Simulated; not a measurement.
Computed with an electronic-structure code, DFT PBE, scalar-relativistic, plane waves, PAW. All cells share a 420 eV cutoff and Γ-centred k meshes spaced at most 0.3 Å⁻¹ (0.19 for metals, 2π included).

These are static lattice energies at zero pressure. Larger cells and other orderings weren't all tried, so the list isn't exhaustive. For metals, differences of a few meV/atom aren't resolved. No run is spin-polarised.

4 distinct structures were compared, and 2 of them are shown here.

Question: Which of these relaxed structures of GaN is the lowest in energy?
A.

Space group F-43m (No. 216). a = 4.548 Å, b = 4.548 Å, c = 4.548 Å, α = 90.00°, β = 90.00°, γ = 90.00°
```json
{"atom": "Ga", "site": "4a", "symmetry": "-43m", "x": "0.0000", "y": "0.0000", "z": "0.0000"}
{"atom": "N", "site": "4d", "symmetry": "-43m", "x": "0.2500", "y": "0.2500", "z": "0.7500"}
```

B.

Space group Fm-3m (No. 225). a = 4.268 Å, b = 4.268 Å, c = 4.268 Å, α = 90.00°, β = 90.00°, γ = 90.00°
```json
{"atom": "Ga", "site": "4a", "symmetry": "m-3m", "x": "0.0000", "y": "0.0000", "z": "0.0000"}
{"atom": "N", "site": "4b", "symmetry": "m-3m", "x": "0.5000", "y": "0.0000", "z": "0.0000"}
```

Answer: A. The F-43m (No. 216) one; the other lies 472 meV/atom higher.

Wall times, where recorded: PBE relaxation (2 atoms), 25 s on one thread; PBE cell relaxation (66 runs, 2 to 4 atoms), 1.9 s to 4.2 min each on 1 to 8 threads. They ran on various AMD EPYC, Arm Neoverse and Intel Xeon processors (where recorded). The times give a sense of scale, and aren't a controlled comparison. Some hosts were shared, so the times are rough. The program was a development build.
